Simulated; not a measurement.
Si: the effect of functional

The system is Si.

```
CELL_PARAMETERS angstrom
-1.65882 1.65882 1.34623
1.65882 -1.65882 1.34623
1.65882 1.65882 -1.34623
ATOMIC_POSITIONS crystal
Si 0.00000 0.00000 0.00000
```

This isn't the form of Si at room conditions, which is diamond.

The cell isn't the ideal one: volume scaled by 1.06.

Alike in all runs:

| Item | Value |
| --- | --- |
| Program | unnamed code |
| Task | single point |
| Potentials or basis | all-electron LAPW, scalar-relativistic |
| Basis error allowed | 0.001 eV/atom |
| k mesh | 13 × 13 × 13 |
| Occupations | fermi-dirac, width 0.05 eV |
| Spin | no spin polarisation |

Task: One run gave: pressure -4.1 GPa. Which functional did it use?
A. r2SCAN
B. PBEsol
C. LDA

Result: B.

| functional | cutoff | pressure (GPa) |
| --- | --- | --- |
| LDA | 146 eV (chosen from the basis error) | -5.0 |
| PBEsol | 145 eV (chosen from the basis error) | -4.1 |
| r2SCAN | 144 eV (chosen from the basis error) | -4.8 |

Runs at the PBE level aren't shown here.

Wall times: LDA single point, 8.3 s; PBEsol single point, 8.7 s; r2SCAN single point, 9.8 s. They ran on one thread of Arm Neoverse N1. This isn't a like-for-like benchmark. The hosts were shared with other jobs. The program was a development build.
